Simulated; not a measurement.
From the elastic tensor of BAs at 5 GPa (stress–strain coefficients) to moduli and sound speeds

Theory: DFT LDA, scalar-relativistic, plane waves, PAW. Settings: 420 eV plane-wave cutoff, Γ-centred 12×12×6 mesh, fixed occupations. No spin polarisation.

It takes space group P6_3mc (No. 186, hexagonal). The conventional cell has a = 3.293 Å, b = 3.293 Å, c = 5.457 Å, α = 90.00°, β = 90.00°, γ = 120.00°. B (site symmetry 3m) is surrounded by 4 As at 2.02 to 2.04 Å. Around As (site symmetry 3m) lie 4 B at 2.02 to 2.04 Å.

Other phases may be more stable at this pressure.

Relaxed-ion constants (GPa, on the Cartesian axes of the calculation):
C11 = 378.3, C12 = 77.3, C13 = 41.2, C22 = 378.3, C23 = 41.2, C33 = 431.2, C44 = 115.9, C55 = 115.9, C66 = 150.5 GPa; the others vanish.

Density 5.555 g/cm³; 4 atoms in 51.26 Å³.

The values that follow are for a polycrystal of randomly turned grains, by Hill's mean where one number stands.

With S = C⁻¹: B_V = (C11+C22+C33+2(C12+C13+C23))/9, G_V = (C11+C22+C33−C12−C13−C23+3(C44+C55+C66))/15, 1/B_R = S11+S22+S33+2(S12+S13+S23), 15/G_R = 4(S11+S22+S33−S12−S13−S23)+3(S44+S55+S66); Hill is their mean. Then v_l = √((B+4G/3)/ρ), v_t = √(G/ρ), v_m = [(2/v_t³+1/v_l³)/3]^(−1/3) and Θ = (ħ/k_B)·v_m·(6π²n/V)^(1/3) for n atoms in the volume V; E = 9BG/(3B+G), ν = (3B−2G)/(2(3B+G)) and A^U = 5G_V/G_R + B_V/B_R − 6.

```json
{
  "Bulk modulus, Voigt / Reuss / Hill": "167.5 / 167.4 / 167.5 GPa",
  "Shear modulus, Voigt / Reuss / Hill": "145.0 / 139.9 / 142.4 GPa",
  "Young's modulus": "333 GPa",
  "Poisson ratio": "0.169",
  "Pugh ratio B/G": "1.18",
  "Universal anisotropy index": "0.18",
  "Longitudinal and transverse sound speeds": "8021 and 5064 m/s",
  "Debye temperature from the mean sound speed": "709 K"
}
```

This wurtzite form isn't the usual stable structure of the compound at low pressure.

Cost: 1 run of about 7 core-minutes, on AMD EPYC 7R43 (Zen 3) (shared hosts).